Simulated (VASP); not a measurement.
Something may be wrong with this VASP 6.6.1 calculation of YC2.

File run.py:

```python
from ase import Atoms
from ase.calculators.vasp import Vasp
from ase.dft.bandgap import bandgap

atoms = Atoms(
    ['Y', 'C', 'C'],
    cell=[[-1.8137016837, 1.8137016837, 3.0522827117], [1.8137016837, -1.8137016837, 3.0522827117], [1.8137016837, 1.8137016837, -3.0522827117]],
    scaled_positions=[[0.0, 0.0, 0.0], [0.6049, 0.6049, 0.0], [0.3951, 0.3951, 0.0]],
    pbc=True,
)
calc = Vasp(
    directory='calc',
    xc='optb86b-vdw',
    pp='PBE',
    setups={'base': 'minimal', 'C': '_h'},
    prec='Accurate',
    encut=900,
    ediff=1e-13,
    ismear=-1,
    sigma=0.05,
    lreal=False,
    lasph=True,
    nelm=58,
    algo='Fast',
    isif=2,
    lwave=False,
    lcharg=False,
    kpts=[10, 10, 10],
    gamma=True,
    nbands=16,
)
atoms.calc = calc

print('energy (eV):', atoms.get_potential_energy())
print('free energy (eV):', atoms.get_potential_energy(force_consistent=True))
print('forces (eV/A):')
print(atoms.get_forces())
print('stress (eV/A^3, Voigt):', atoms.get_stress())
print('Fermi level (eV):', calc.get_fermi_level())
gap, top, bottom = bandgap(calc)
print('band gap (eV):', gap, 'from (spin, k, band)', top, 'to', bottom)
```

Potentials or basis: VASP PAW PBE potentials, release 64 (Y_sv, C_h).

Run with:

```bash
$ python run.py
```

Output:

```text
<dir> UserWarning: vdW has been enabled, however no location for the vdw_kernel.bindat file has been specified. Set ASE_VASP_VDW environment variable to copy the vdW kernel.
  warnings.warn(
```

OUTCAR:

```text
ENCUT = 900.000000
   EDIFF = 1.00e-13
[... 200 lines left out ...]

  energy without entropy =      -21.14804125  energy(sigma->0) =      -21.15137292

Total vdW correction in eV:      2.6745436
```

**Question.** Diagnose the run.

**Answer.** The run was cut off at its time limit. The input holds a flaw that was put in on purpose: threshold below the noise (EDIFF = 1e-13).

The optB86b-vdW single point behind this (3 atoms in its input) was stopped at its time limit after 5 min of wall time on one MPI rank of AMD EPYC 9R45 (Zen 5). The host was shared with other jobs, which can slow a run.
